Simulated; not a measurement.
GaNi3 under changes of volume

One of the cells (11.058 Å³/atom); the others are scaled copies at fixed shape and fractional positions:

```
Ga Ni
1.0
     3.53654    0.00000    0.00000
     0.00000    3.53654    0.00000
     0.00000    0.00000    3.53654
Ga Ni
1 3
Direct
  0.00000 0.00000 0.00000
  0.50000 0.50000 0.00000
  0.00000 0.50000 0.50000
  0.50000 0.00000 0.50000
```

The cell comes from a database or a generator and needn't be the stable form of this composition.

| Item | Value |
| --- | --- |
| Program | unnamed code |
| Functional | PBE |
| Potentials or basis | built-in PAW |
| Cutoff | 420 eV (not typed: the program's choice for these potentials) |
| k mesh | 8 × 8 × 8 |
| Occupations | fermi-dirac, width 0.05 eV |
| Spin | collinear spin, ferromagnetic start |
| Starting moments | [0.0, 1.0, 1.0, 1.0] μB |

```tsv
volume (Å³/atom)	energy over the lowest point (meV/atom)	pressure (GPa)	moment (μB per cell)
10.394	?	?	?
10.616	46.51	17.9	0.74
10.837	25.45	12.7	0.76
11.058	11.14	8.1	0.77
11.279	2.87	4.0	0.78
11.500	0.00	0.3	0.79
11.721	1.96	-3.0	0.80
```

Task: What does the run at 10.394 Å³/atom give?

Result: Energy over the lowest point 75.12 meV/atom; pressure 23.6 GPa; moment 0.72 μB per cell.

Worked out: A Birch-Murnaghan fit of order 3 (a polynomial in V^(-2/3)) to the other rows has its minimum at 11.52 Å³/atom with B0 = V·E''(V) = 181 GPa and B' = 4.8. It gives 75.28 meV/atom at 10.394 Å³/atom, against the run's 75.12, and -dE/dV = 23.7 GPa, against 23.6. A straight line through the other rows of the moment, of slope 0.0517 μB per Å³/atom, extrapolates to 0.73 μB, against the run's 0.72.

Energies are extrapolated to zero smearing.

Cost: 7 timed runs behind this (PBE single point; inputs of 4 atoms) took 5.5 to 6.8 s of wall time each (median 5.5 s), on 2 threads of Arm Neoverse V2. Launch command: `dft run input.yaml --threads 2 --pin off --max-ram 5120MiB --backend cpu --events-out ev --progress --plain --runs-dir out`. The hosts were shared with other jobs. The program was a development build.
